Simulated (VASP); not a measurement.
**VASP 6.6.1 run: Cu$_{2}$O**

INCAR

```
ENCUT = 520
TIME = 8
SIGMA = 0.02
IBRION = -1
ALGO = Damped
NELM = 76
LASPH = .TRUE.
NBANDS = 37
PREC = Accurate
LREAL = .FALSE.
EDIFF = 1E-7
GGA = PE
ISMEAR = -1
NSW = 0
LWAVE = .FALSE.
LCHARG = .FALSE.
ISIF = 2
```

KPOINTS

```
KPOINTS created by Atomic Simulation Environment
0
Gamma
6 6 6
0 0 0
```

POSCAR

```
Cu O
 1.0000000000000000
     4.2460802981756025   -0.0000000000000000    0.0000000000000000
    -0.0000000000000000    4.2460802981756025   -0.0000000000000000
    -0.0000000000000000   -0.0000000000000000    4.2460802981756025
 Cu  O
   4   2
Cartesian
  1.0615200745439006  1.0615200745439006  3.1845602236317019
  3.1845602236317019  1.0615200745439006  1.0615200745439006
  1.0615200745439006  3.1845602236317019  1.0615200745439006
  3.1845602236317019  3.1845602236317019  3.1845602236317019
  2.1230401490878013  2.1230401490878013  2.1230401490878013
 -0.0000000000000000  0.0000000000000000  0.0000000000000000
```

The recommended PBE PAW datasets give the neutral cell 56 valence electrons.

Command

```
mpirun -np 1 vasp_std
```

OSZICAR

```
N       E                     dE             d eps       ncg     rms           ort
DAV:   1     0.744900083360E+03    0.74490E+03   -0.23747E+04   740   0.261E+03
DAV:   2     0.257254325336E+03   -0.48765E+03   -0.45060E+03   740   0.582E+02
DAV:   3     0.446589270707E+02   -0.21260E+03   -0.20074E+03   740   0.311E+02
DAV:   4    -0.147366423008E+02   -0.59396E+02   -0.57174E+02   740   0.187E+02
DAV:   5    -0.306048344500E+02   -0.15868E+02   -0.15533E+02   740   0.892E+01
SDA:   6    -0.843450965521E+01    0.22170E+02   -0.13430E+04   740   0.168E+03   0.000E+00
DMP:   7     0.186169039476E+04    0.18701E+04   -0.19750E+05   740   0.242E+04  -0.160E+03
DMP:   8     0.211157938317E+04    0.24989E+03   -0.22264E+06   740   0.277E+05  -0.259E+03
DMP:   9     0.234702756307E+04    0.23545E+03   -0.33066E+05   740   0.405E+04  -0.261E+03
DMP:  10     0.316534513682E+04    0.81832E+03   -0.11412E+06   740   0.142E+05  -0.135E+03
...
DMP:  68     0.202362792294E+03   -0.87605E+01   -0.16464E+03   740   0.188E+02  -0.543E+01
DMP:  69     0.205971894672E+03    0.36091E+01   -0.15646E+03   740   0.175E+02  -0.631E+01
DMP:  70     0.208031602707E+03    0.20597E+01   -0.19849E+03   740   0.228E+02  -0.594E+01
DMP:  71     0.191096107450E+03   -0.16935E+02   -0.11220E+03   740   0.123E+02  -0.509E+01
DMP:  72     0.197483416078E+03    0.63873E+01   -0.13862E+03   740   0.155E+02  -0.536E+01
DMP:  73     0.180721205453E+03   -0.16762E+02   -0.71732E+02   740   0.801E+01  -0.286E+01
DMP:  74     0.181733244172E+03    0.10120E+01   -0.11976E+03   740   0.132E+02  -0.540E+01
DMP:  75     0.180941629307E+03   -0.79161E+00   -0.75508E+02   740   0.819E+01  -0.376E+01
DMP:  76     0.178825674910E+03   -0.21160E+01   -0.11152E+03   740   0.121E+02  -0.546E+01
   1 F= 0.17882567E+03 E0= 0.17882567E+03  d E =0.000000E+00
```

Standard output (part)

```
POSCAR found type information on POSCAR CuO
 POSCAR found :  2 types and       6 ions
 LDA part: xc-table for (Slater+PW92), standard interpolation
 POSCAR, INCAR and KPOINTS ok, starting setup
 WAVECAR not read
 entering main loop
 final diagonalization occupied
|     The electronic self-consistency was not achieved in the given           |
|     number of steps (NELM). The forces and other quantities evaluated       |
|     might not be reliable so examine the results carefully. If you find     |
|     spurious results, we suggest increasing NELM, if you were close to      |
|     convergence or switching to a different ALGO or adjusting the           |
|     density mixing parameters otherwise.                                    |
```

It didn't converge.

The fault: damping step far too long.

The run took about 97 s on one core of a shared host (Intel Xeon Platinum 8488C) and held 0.24 GiB at most.
